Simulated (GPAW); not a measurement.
The system is GaN.

```
Ga N
1.0
     0.00000    2.13524    2.13524
     2.13524    0.00000    2.13524
     2.13524    2.13524    0.00000
Ga N
1 1
Direct
  0.00000 0.00000 0.00000
  0.50000 0.50000 0.50000
```

Measurements of this composition are mostly on another form, of space group No. 186.

- Program: GPAW 26.7.0
- Task: single point
- Functional: PBE
- Potentials or basis: GPAW PAW data sets (gpaw-data 1.2.1)
- Cutoff: 800 eV
- Basis: pw
- k mesh: 11 × 11 × 11
- Occupations: fermi-dirac, width 0.05 eV
- Spin: no spin polarisation

On this cell: pressure 1.8 GPa; largest force zero by symmetry; band gap on the k mesh 0.56 eV, indirect (least direct gap 2.34 eV).

The same run follows on a disturbed copy (atoms moved at random, drawn with an rms of 0.05 Å):

```xyz
2
Lattice="0.0000 2.1352 2.1352 2.1352 0.0000 2.1352 2.1352 2.1352 0.0000" Properties=species:S:1:pos:R:3 pbc="T T T"
Ga    0.0281   -0.0185    0.0077
N     2.0992    2.1569    2.0944
```

Question: What changes?

Answer: The energy moves by +7.4 meV/atom; pressure 2.9 GPa; largest force 0.334 eV/Å; band gap on the k mesh 0.58 eV, indirect (least direct gap 2.31 eV).

Forces in eV/Å, atoms in the order of the input:
```
Ga  -0.244  0.144 -0.177
N    0.244 -0.144  0.177
```

Stress tensor (GPa, compression positive):
```
 3.66  0.04 -0.06
 0.04  2.33  0.03
-0.06  0.03  2.72
```

Caveats: an odd mesh through Γ misses points on the zone boundary, where band edges often lie.

Time and hardware: of two timed runs behind this (PBE single point; inputs of 2 atoms), the shorter took 11 s of wall time and the longer 1.9 min, on one thread of Arm Neoverse V1. The hosts were shared with other jobs.
